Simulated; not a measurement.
# How far is PAW off for Ti?

```xyz
3
Lattice="4.5674 0.0000 0.0000 -2.2837 3.9555 0.0000 0.0000 0.0000 2.8262" Properties=species:S:1:pos:R:3 pbc="T T T"
Ti    0.0000    0.0000    0.0000
Ti    0.0000    2.6370    1.4131
Ti    2.2837    1.3185    1.4131
```

Atom numbers follow the list: Ti1, Ti2, Ti3.

Structure from Materials Project entry mp-72 (possibly hypothetical), not relaxed further.

Methods: DFT, r2SCAN, PAW with the program's default frozen-core files, scalar-relativistic; DFT, r2SCAN, all-electron PAW with datasets made for the crystal, scalar-relativistic; DFT, r2SCAN, all-electron LAPW, scalar-relativistic.

For PAW: a Γ-centred 8×8×12 k mesh, Fermi–Dirac smearing of 0.08 eV, cutoff 500 eV, no spin polarisation; the PAW files were made with PBE, and the program remakes their frozen cores for this functional. The crystal-made all-electron datasets (AE datasets) take a cutoff of 260 eV at this cell. LAPW targets a basis error of 0.5 meV/atom. The runs share mesh, smearing and spin set-up. Plane-wave (PAW) pressures include the program's estimate of the Pulay term.

Stress and pressure are positive in compression.

In a metal, gradients converge slowly with the k mesh: the values move by tens of per cent from one mesh to another, at times in sign, so only the comparison on one mesh counts.

Levels count from the Fermi level.

| quantity | PAW | AE datasets | LAPW |
| --- | --- | --- | --- |
| pressure (GPa) | -0.04 | -0.02 | -0.03 |
| stress xx (GPa) | -0.02 | 0.00 | 0.00 |
| stress zz (GPa) | -0.09 | -0.06 | -0.08 |
| highest filled level at L (eV) | -0.745 | -0.745 | -0.745 |
| lowest empty level at L (eV) | 0.469 | 0.470 | 0.470 |
| highest filled level at Γ (eV) | -0.756 | -0.757 | -0.757 |
| lowest empty level at Γ (eV) | 0.033 | 0.033 | 0.033 |
| highest filled level at K (eV) | -0.092 | -0.094 | -0.094 |
| lowest empty level at K (eV) | 0.212 | 0.212 | 0.212 |
| field gradient Vzz at Ti1 (10²¹ V/m²) | -1.30 | -1.34 | – |
| field gradient Vzz at Ti2 (10²¹ V/m²) | ? | -1.33 | – |

(1) Give the missing entry: row "field gradient Vzz at Ti2 (10²¹ V/m²)", column "PAW".

Answers

(1) -1.40.

Time and hardware: 3 timed runs behind this (inputs of 3 atoms) needed 69 to 77 s of wall time each, on one thread (processor not recorded). The program was a development build.
